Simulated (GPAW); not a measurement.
The system is CdSe.

```xyz
2
Lattice="0.0000 3.0703 3.0703 3.0703 0.0000 3.0703 3.0703 3.0703 0.0000" Properties=species:S:1:pos:R:3 pbc="T T T"
Cd    0.0000    0.0000    0.0000
Se    1.5351    1.5351    1.5351
```

Measurements of this composition are mostly on another form, of space group No. 186.

- Program: GPAW 26.7.0
- Task: relaxation of cell and atoms
- Functional: revPBE
- Dispersion: D3(BJ)
- Potentials or basis: the program's PAW data sets (release 1.2.1) made for this functional
- Cutoff: 600 eV
- Basis: pw
- k mesh: 8 × 8 × 8
- Occupations: fermi-dirac, width 0.05 eV
- Spin: no spin polarisation

At the start: pressure -1.4 GPa; volume 28.94 Å³/atom.

Question: Where does the relaxation end?

Answer: Over 3 steps the energy falls by 3.9 meV/atom and the volume is 28.06 Å³/atom (-3.0 %); space group F-43m (No. 216, to 0.05 Å).

The path:
```tsv
step	energy change (eV)	largest force (eV/Å)	pressure (GPa)	volume (Å³)
1	0.0000	0.0000	-1.44	57.88
2	-0.0026	0.0000	-1.19	57.56
3	-0.0077	0.0000	0.05	56.12
```

Final structure:
```yaml
crystal:
  lattice:
    - [0.00000, 3.03874, 3.03874]
    - [3.03874, 0.00000, 3.03874]
    - [3.03874, 3.03874, 0.00000]
  atoms:
    - { symbol: Cd, position: [0.00000, 0.00000, 0.00000] }
    - { symbol: Se, position: [0.25000, 0.25000, 0.25000] }
```

Caveat: the real-space grid changes only in steps as the cell moves.

Time and hardware: the revPBE+D3(BJ) cell relaxation behind this (2 atoms in its input) took 47 s of wall time on one thread of Arm Neoverse V1. The host was shared, so the time is rough.
